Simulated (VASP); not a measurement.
Crystal: AlAs.

```
Al As
1.0
     0.00000    2.64846    2.64846
     2.64846    0.00000    2.64846
     2.64846    2.64846    0.00000
Al As
1 1
Cartesian
  2.6485 2.6485 2.6485
  0.0000 0.0000 0.0000
```

Measurements of this composition are mostly on another form, of space group No. 216.

Base run:

- Program: VASP 6.6.1
- Functional: PBE
- Potentials or basis: VASP PAW PBE potentials, release 64 (Al, As)
- Cutoff: 520 eV
- k mesh: 6 × 6 × 6
- Occupations: gaussian, width 0.1 eV
- Spin: no spin polarisation

Its results: band gap on the k mesh none (metal or under the smearing width); pressure 1.0 GPa.

Q: The run is repeated on the same cell with these changes: k mesh from 6 × 6 × 6 to 8 × 8 × 8; further incar settings from ALGO = Normal; EDIFF = 1e-07; NBANDS = 11 to ALGO = Normal; EDIFF = 1e-06; NBANDS = 11. What comes out?

A: Band gap on the k mesh none (metal or under the smearing width); pressure 0.2 GPa.

Timing: of two timed runs behind this (PBE single point; inputs of 2 atoms), the shorter took 10 s of wall time and the longer 12 s, on one MPI rank of AMD EPYC 7R43 (Zen 3). Launch command: `mpirun -np 1 vasp_std > vasp.out`. The hosts were shared, so the times are rough.
